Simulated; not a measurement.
**Deforming AlRh**

```xyz
2
Lattice="2.9773 0.0000 0.0000 0.0000 2.9773 0.0000 0.0000 0.0000 2.9773" Properties=species:S:1:pos:R:3 pbc="T T T"
Al    0.0000    0.0000    0.0000
Rh    1.4887    1.4887    1.4887
```

Atom numbers follow the list: Al1, Rh2.

Structure from Materials Project entry mp-364 (possibly hypothetical), not relaxed further.

These are results of DFT, r2SCAN, all-electron PAW with datasets made for the crystal, scalar-relativistic, not measurements.

Numerical set-up: a Γ-centred 11×11×11 k mesh, Fermi–Dirac smearing of 0.03 eV, cutoff 280 eV (chosen by the program for this cell), no spin polarisation.

The unchanged cell is at 0.30 GPa, so energy changes include a term −P ΔV where the volume moves.

In a metal, stresses and small energies carry noise from the k mesh.

x, y and z are the Cartesian axes of the cell as listed; fractional coordinates follow a strain, and an engineering shear is twice the off-diagonal strain component.

(1) One change gave: energy change +10 meV/atom; stress change (xx, yy, zz, yz, xz, xy) 7.98, 7.98, 5.00, 0.00, 0.00, 0.00 GPa, compression positive. Which change was it?
A. z strained by -4 % at fixed volume
B. atom 2 (Rh) moved by (0.0300, 0.0000, 0.0000) Å
C. x and y strained by -1.5 %, z held

Answers

(1) C. For z strained by -4 % at fixed volume: energy change +24 meV/atom; stress change (xx, yy, zz, yz, xz, xy) -4.59, -4.59, 10.95, 0.00, 0.00, 0.00 GPa, compression positive. For atom 2 (Rh) moved by (0.0300, 0.0000, 0.0000) Å: energy change +1 meV/atom; stress change (xx, yy, zz, yz, xz, xy) 0.04, 0.08, 0.08, 0.00, 0.00, 0.00 GPa, compression positive; change of the force on Rh2 (-0.198, 0.000, 0.000) eV/Å.

Cost: 4 timed runs behind this (inputs of 2 atoms) needed 18 to 35 s of wall time each, on one thread (processor not recorded). The program was a development build.
